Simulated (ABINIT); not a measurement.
Crystal: TiPt.

```
Pt Ti
1.0
     3.19200    0.00000    0.00000
     0.00000    3.19200    0.00000
     0.00000    0.00000    3.19200
Pt Ti
1 1
Direct
  0.00000 0.00000 0.00000
  0.50000 0.50000 0.50000
```

Base run:

```yaml
Program: ABINIT 10.8.3 (patched build)
Functional: LDA
Potentials_or_basis: JTH PAW PBE v2.0
Cutoff: 517 eV
k_mesh: 8 × 8 × 8
Occupations: fermi-dirac, width 0.05 eV
Spin: no spin polarisation
```

Its results: band gap on the k mesh none (metal or under the smearing width); pressure -13.1 GPa.

Problem. The run is repeated on the same cell with these changes: functional from LDA to BLYP. What comes out?

Solution. Band gap on the k mesh none (metal or under the smearing width); pressure 5.7 GPa.

BLYP binds less tightly than LDA, so the same cell stands under more pressure.

Caveats: the PAW data sets were made with another functional, which shifts forces and pressure a little; spin-orbit coupling is left out, which moves the levels of the heavy elements.

Wall-clock times with 2 atoms in the input: LDA band structure, 58 s; BLYP band structure, 69 s. They ran on one thread of Intel Xeon 6975P-C (Granite Rapids). Launch command: `abinit run.abi > log 2>&1`. This isn't a like-for-like benchmark. The hosts were shared with other jobs, which can slow a run.
